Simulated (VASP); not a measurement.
Si:

```
CELL_PARAMETERS angstrom
0.00000 2.72185 2.72185
2.72185 0.00000 2.72185
2.72185 2.72185 0.00000
ATOMIC_POSITIONS crystal
Si 0.50000 0.50000 0.50000
Si 0.75000 0.75000 0.75000
```

| Item | Value |
| --- | --- |
| Program | VASP 6.6.1 |
| Task | relaxation of cell and atoms |
| Functional | revPBE |
| Dispersion | D4 |
| Potentials or basis | VASP PAW PBE potentials, release 64 (Si) |
| Cutoff | 600 eV |
| k mesh | 8 × 8 × 8 |
| Occupations | fermi-dirac, width 0.05 eV |
| Spin | no spin polarisation |

At the start: pressure -2.7 GPa; volume 20.16 Å³/atom.

Task: How do energy, volume and symmetry change on relaxing?

Result: Over 3 steps the energy falls by 5.0 meV/atom and the volume is 19.58 Å³/atom (-2.9 %); space group Fd-3m (No. 227, to 0.05 Å).

The path:
| step | energy change (eV) | largest force (eV/Å) | pressure (GPa) | volume (Å³) |
| --- | --- | --- | --- | --- |
| 1 | 0.0000 | 0.0000 | -2.65 | 40.33 |
| 2 | -0.0053 | 0.0000 | 1.99 | 38.41 |
| 3 | -0.0099 | 0.0000 | 0.01 | 39.17 |

Final structure:
```
CELL_PARAMETERS angstrom
0.00000 2.69546 2.69546
2.69546 0.00000 2.69546
2.69546 2.69546 0.00000
ATOMIC_POSITIONS crystal
Si 0.50000 0.50000 0.50000
Si 0.75000 0.75000 0.75000
```

Caveat: the PAW data sets were made with another functional, which shifts forces and pressure a little.

The revPBE+D4 cell relaxation behind this (2 atoms in its input) took 17 s on one MPI rank of Intel Xeon Platinum 8488C (Sapphire Rapids). Command: `mpirun -np 1 vasp_std > vasp.out`. The host was shared, so the time is rough.
